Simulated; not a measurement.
# CuBiSeO: experiment and calculation

**What was measured.**

“Influence of Bi substitution with rare-earth elements on the transport properties of BiCuSeO oxyselenides”, 2021, arxiv:2104.10509 reports, for a ceramic of CuBiSeO at 300 K: lattice constant a 3.9271 Å; lattice constant c 8.9278 Å.

The results are compared with them further down.

Level of theory: DFT PBE, scalar-relativistic, plane waves, PAW.

Cutoff 420 eV; k points 10×10×4 on the computed 8-atom cell (Γ-centred); Gaussian smearing, width 0.01 eV; no spin polarisation.

Relaxed structure, symmetry kept:

```
Cu Bi Se O
1.0
     3.95370    0.00000    0.00000
     0.00000    3.95370    0.00000
     0.00000    0.00000    9.10515
Cu Bi Se O
2 2 2 2
Cartesian
  0.0000 0.0000 4.5526
  1.9768 1.9768 4.5526
  0.0000 1.9768 7.8356
  1.9768 0.0000 1.2696
  1.9768 0.0000 6.1230
  0.0000 1.9768 2.9821
  1.9768 1.9768 0.0000
  0.0000 0.0000 0.0000
```

```json
{
  "Space group": "P4/nmm (No. 129)",
  "Volume per atom": "120.1 bohr³",
  "Formation energy from the elements' standard states (uncorrected)": "-0.641 eV/atom",
  "Kohn–Sham band gap": "0.26 eV",
  "Löwdin character of the top 1 eV of the valence band": "Cu 3d 55 %, Se 4p 33 %",
  "Löwdin character of the lowest 1 eV of the conduction band": "Bi 6p 57 %, Se 4p 9 %, O 2s 7 %, unprojected 7 %",
  "Bader charges (e)": "Cu (2 in the cell) 0.33, Bi (2 in the cell) 1.66, Se (2 in the cell) -0.81, O (2 in the cell) -1.17"
}
```

Spin-orbit coupling is left out, which matters for the bands of heavy elements.

A ferromagnetic start lost its moments in a first run, so spin was left out; other magnetic orders weren't tried.

A measured lattice constant a of CuBiSeO is 3.9271 Å (300 K; ceramic; the paper above); the calculated 3.954 Å misses it by +0.7 %. A measured lattice constant c of CuBiSeO is 8.9278 Å (300 K; ceramic; the paper above); the calculated 9.105 Å misses it by +2.0 %. The calculation is for 0 K without zero-point motion.

Cost: 1 run of about 1.4 core-minutes, on AMD EPYC 9B45 (Zen 5) (shared hosts).